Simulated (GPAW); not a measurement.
# NbRu (P4/mmm) in GPAW: single point with PBE

Aim: the single point of NbRu with PBE.

All numbers are computed with GPAW 26.7.0; they aren't measurements. Logs are shortened: lines on timing, memory, paths and dates and some standing lists are left out, and cuts for length are marked. The log counts tension as positive stress, the text compression.

## (1) Starting point

The structure is tetragonal, space group P4/mmm (No. 123). The conventional cell has a = 3.000 Å, b = 3.000 Å, c = 3.380 Å, α = 90.00°, β = 90.00°, γ = 90.00°. Around Ru (site symmetry 4/mmm) lie 8 Nb at 2.71 Å and 4 Ru at 3.00 Å. Around Nb (site symmetry 4/mmm) lie 8 Ru at 2.71 Å and 4 Nb at 3.00 Å.

## (2) Single point, PBE

run.py

```python
from ase import Atoms
from ase.dft.bandgap import bandgap
from ase.io import write
from ase.units import GPa
from gpaw import GPAW, PW

atoms = Atoms(['Ru', 'Nb'],
              cell=[[3.0, 0.0, 0.0],
                    [0.0, 3.0, 0.0],
                    [0.0, 0.0, 3.38]],
              scaled_positions=[[0.5, 0.5, 0.5],
                                [0.0, 0.0, 0.0]],
              pbc=True)

calc = GPAW(mode=PW(400),
            xc='PBE',
            kpts={'size': (7, 7, 6), 'gamma': True},
            occupations={'name': 'fermi-dirac', 'width': 0.05},
            nbands=28,
            maxiter=120,
            txt='gpaw.txt')
atoms.calc = calc
energy = atoms.get_potential_energy()
forces = atoms.get_forces()
stress = atoms.get_stress()
calc.write('gs.gpw')
write('result.traj', atoms)
print(f'Energy: {energy:.6f} eV')
print('Forces (eV/A):')
print(forces.round(4))
print('Stress (GPa):', (stress / GPa).round(3))
print('Fermi level:', round(calc.get_fermi_level(), 4), 'eV')
print(f'Gap: {bandgap(calc)[0]:.4f} eV, direct: {bandgap(calc, direct=True)[0]:.4f} eV')
```

Potentials or basis: GPAW PAW data sets (gpaw-data 1.2.1), pw.

Launch:

```bash
OMP_NUM_THREADS=1 python run.py
```

gpaw.txt:

```text
__  _  _
 | _ |_)|_||  |
 |__||  | ||/\| - 26.7.0

Input parameters:
  mode=PW(ecut=400.0),
  kpts=MonkhorstPack(size=(7, 7, 6), gamma=True),
  maxiter=120,
  nbands=28,
  occupations=Occupations(name='fermi-dirac', width=0.05),
  xc=XC(name='PBE')

Diagonalizing LCAO Hamiltonian
Converting LCAO to pw mode
   .------.
  /|      |
 * |      |
 | | Ru   |
 | .------.
 |/      /
 Nb-----*

Atoms  # Å, Bohr magnetons
|   | symbol |        x |        y |        z |    initial magnetic moments |
|---|--------|----------|----------|----------|-----------------------------|
| 0 |     Ru | 1.500000 | 1.500000 | 1.690000 | ( 0.0000,  0.0000,  0.0000) |
| 1 |     Nb | 0.000000 | 0.000000 | 0.000000 | ( 0.0000,  0.0000,  0.0000) |

Unit cell  # Å
| periodic |        x |        y |        z |  lengths |    angles |
|----------|----------|----------|----------|----------|-----------|
|      yes | 3.000000 | 0.000000 | 0.000000 | 3.000000 | 90.000000 |
|      yes | 0.000000 | 3.000000 | 0.000000 | 3.000000 | 90.000000 |
|      yes | 0.000000 | 0.000000 | 3.380000 | 3.380000 | 90.000000 |

Number of symmetries: 16
Symmetry operations  # r_c * U_cc + t_c -> r_c
|    | kind |            matrix            |
|----|------|------------------------------|
|  0 |  E   |  1, 0, 0,  0, 1, 0,  0, 0, 1 |
|  1 |  σ   |  1, 0, 0,  0, 1, 0,  0, 0,-1 |
|  2 |  σ   |  1, 0, 0,  0,-1, 0,  0, 0, 1 |
|  3 |  C2  |  1, 0, 0,  0,-1, 0,  0, 0,-1 |
|  4 |  σ   |  0, 1, 0,  1, 0, 0,  0, 0, 1 |
|  5 |  C2  |  0, 1, 0,  1, 0, 0,  0, 0,-1 |
|  6 |  C4  |  0, 1, 0, -1, 0, 0,  0, 0, 1 |
|  7 |  S4  |  0, 1, 0, -1, 0, 0,  0, 0,-1 |
|  8 |  C4  |  0,-1, 0,  1, 0, 0,  0, 0, 1 |
|  9 |  S4  |  0,-1, 0,  1, 0, 0,  0, 0,-1 |
| 10 |  σ   |  0,-1, 0, -1, 0, 0,  0, 0, 1 |
| 11 |  C2  |  0,-1, 0, -1, 0, 0,  0, 0,-1 |
| 12 |  σ   | -1, 0, 0,  0, 1, 0,  0, 0, 1 |
| 13 |  C2  | -1, 0, 0,  0, 1, 0,  0, 0,-1 |
| 14 |  C2  | -1, 0, 0,  0,-1, 0,  0, 0, 1 |
| 15 |  i   | -1, 0, 0,  0,-1, 0,  0, 0,-1 |

BZ-sampling:
  Number of BZ points: 294
  Number of IBZ points: 40

  Monkhorst-Pack size: [7, 7, 6]
  Monkhorst-Pack shift: [0.0, 0.0, 0.08333333333333333]

K-points  # in reciprocal-cell coordinates
|     |                                coordinates |     weight |
|-----|--------------------------------------------|------------|
|   0 | (  0.00000000,   0.00000000,   0.00000000) | 0.00340136 |
|   1 | (  0.00000000,   0.00000000,   0.16666667) | 0.00680272 |
|   2 | (  0.00000000,   0.00000000,   0.33333333) | 0.00680272 |
|   3 | (  0.00000000,   0.00000000,   0.50000000) | 0.00340136 |
|   4 | (  0.14285714,   0.00000000,   0.00000000) | 0.01360544 |
|   5 | (  0.14285714,   0.00000000,   0.16666667) | 0.02721088 |
|   6 | (  0.14285714,   0.00000000,   0.33333333) | 0.02721088 |
|   7 | (  0.14285714,   0.00000000,   0.50000000) | 0.01360544 |
|   8 | (  0.14285714,   0.14285714,   0.00000000) | 0.01360544 |
|   9 | (  0.14285714,   0.14285714,   0.16666667) | 0.02721088 |
| ... |                                            |            |
|  39 | (  0.42857143,   0.42857143,   0.50000000) | 0.01360544 |

Plane wave coefficients: 566
Cutoff: 400.0 eV

Spin-components: 1 (collinear spins)
Bands:           28
Projectors:      12
Spin-degeneracy: 2
Datatype:        complex128

Parallelization:
  kpt:    1
  domain: 1
  band:   1

Density:
  Valence electrons: 29.0
  Components: 1
  Grid points: [14 14 16]
  Charge: 0.0  # |e|

Potential:
  Grid points: [14 14 16]

species:
  Ru:
    name:    Ruthenium
    Z:       44.0
    valence: 16
    core:    28
    charge:  0.0  # [|e|]
    compensation charges:
      type: gauss
      rc: 0.39  # [Å]
      lmax: 2
    cutoffs:
      filter: 2.16  # [Å]
      core: 1.30  # [Å]
    projectors
    | kind |    occ | energy [eV] | rcut [Å] |
    |------|--------|-------------|----------|
    |   4s |  2.000 |     -76.316 |    1.281 |
    |   5s |  1.000 |      -4.236 |    1.281 |
    |   4p |  6.000 |     -46.423 |    1.286 |
    |   5p |  0.000 |      -0.913 |    1.286 |
    |   4d |  7.000 |      -5.203 |    1.254 |
    |    d |        |      22.008 |    1.254 |

    Using partial waves for Ru as LCAO basis

  Nb:
    name:    Niobium
    Z:       41.0
    valence: 13
    core:    28
    charge:  0.0  # [|e|]
    compensation charges:
      type: gauss
      rc: 0.40  # [Å]
      lmax: 2
    cutoffs:
      filter: 2.35  # [Å]
      core: 1.51  # [Å]
    projectors
    | kind |    occ | energy [eV] | rcut [Å] |
    |------|--------|-------------|----------|
    |   4s |  2.000 |     -58.361 |    1.323 |
    |   5s |  1.000 |      -3.980 |    1.323 |
    |   4p |  6.000 |     -34.526 |    1.323 |
    |   5p |  0.000 |      -1.111 |    1.323 |
    |   4d |  4.000 |      -3.041 |    1.244 |
    |    d |        |      24.171 |    1.244 |

    Using partial waves for Nb as LCAO basis

Reference energy: -227151.272772  # eV

eigensolver:
  PPCG
  Converge bands: occupied
  niter=2

density mixing:
  MSR1-Mixer
  Pratt-step length: 0.05
  Maximum mixing coefficient: 0.75
  Old densities: 10
  SVD Regularization: 0.005
  Good broyden scale: 1.0
  Trust region scale: 1.0
  Backstep threshold: 4.0
  History deletion threshold: 6.0
  Fourier metric: weight=20.0, sigma=0.015

occupation numbers:
  Fermi-Dirac:
    width: 0.0500  # eV

poisson solver:
  ecut: 3200.0  # eV

xc functional:
  name: PBE with 2 nearest neighbor stencil

convergence criteria:
- Maximum [total energy] change in last 3 cyles: 0.0005 eV / valence electron
- Maximum integral of absolute [dens]ity change: 0.0001 electrons / valence electron
- Maximum integral of absolute [eigenst]ate change: 4e-08 eV^2 / valence electron
maximum number of iterations: 120

SCF iterations
|iter     | |      energy | eigst |  dens |
|---------|-|-------------|-------|-------|
|iter:   1| |  -21.495122 | +0.04 |       |
|iter:   2| |  -21.243259 | -2.66 | -1.05 |
|iter:   3| |  -20.080705 | -1.58 | -1.09 |
|iter:   4| |  -20.116032 | -2.98 | -1.81 |
|iter:   5| |  -20.068793 | -3.44 | -1.79 |
|iter:   6| |  -20.068025 | -4.03 | -2.19 |
|iter:   7| |  -20.068003c| -5.91 | -3.40 |
|iter:   8| |  -20.068007c| -7.19 | -3.84 |
|iter:   9| |  -20.068007c| -7.83c| -4.25c|

Converged in 9 steps
Energy contributions relative to reference atoms: (reference = -227151.272772)

Energy contributions:
  Kinetic:           4.874762
  Coulomb:         -12.035952
  Zero:             -0.252110
  External:          0.000000
  Xc:              -12.647247
  Entropy:          -0.014918
  Spinorbit:         0.000000
  ----------------------------
  Free energy:     -20.075466
  Extrapolated:    -20.068007

dipole moment: (-10.986968, -10.986968, -12.378651)  # |e|*Ang

Fermi level: 13.394
Eigenvalues  # (at kpt = [0.000, 0.000, 0.000])
| band index |      eig [eV] | occ [0-2] |
|------------|---------------|-----------|
|          0 |       -59.445 |     2.000 |
|        ... |               |           |
|          6 |       -17.759 |     2.000 |
|          7 |       -17.759 |     2.000 |
|          8 |         5.945 |     2.000 |
|          9 |         7.487 |     2.000 |
|         10 |         7.766 |     2.000 |
|         11 |        11.033 |     2.000 |
|         12 |        11.033 |     2.000 |
|         13 |        12.061 |     2.000 |
|         14 |        13.624 |     0.020 |
|         15 |        15.079 |     0.000 |
|         16 |        17.192 |     0.000 |
|         17 |        17.388 |     0.000 |
|         18 |        17.388 |     0.000 |
|         19 |        20.388 |     0.000 |
|         20 |        23.567 |     0.000 |
|         21 |        23.567 |     0.000 |
|        ... |               |           |
|         27 |        34.770 |     0.000 |

No gap
No difference between direct/indirect transitions

Forces  # eV/Ang
|        x |       y |       z |
|----------|---------|---------|
|  0.00000 | 0.00000 | 0.00000 |  # Ru   0
| -0.00000 | 0.00000 | 0.00000 |  # Nb   1

Stress tensor  # eV/Ang^3
|         x |         y |         z |
|-----------|-----------|-----------|
| -0.073116 |  0.000000 |  0.000000 |
|  0.000000 | -0.073116 |  0.000000 |
|  0.000000 |  0.000000 | -0.037310 |

# Writing to gs.gpw (mode='')
```

Wall time 9.8 s (1 thread of Arm Neoverse V2, shared host); peak memory 0.14 GiB.

The run converged, but some of its settings lie outside the range that counts as converged, so its numbers aren't taken as properties of the crystal.

Results:

```yaml
Free_energy: -20.0755 eV
Pressure: 9.8 GPa
Band_gap_on_the_k_mesh: none (metal or under the smearing width)
```

Caveat: the cutoff is short for stress and forces, so pressures can be off by a GPa or more.
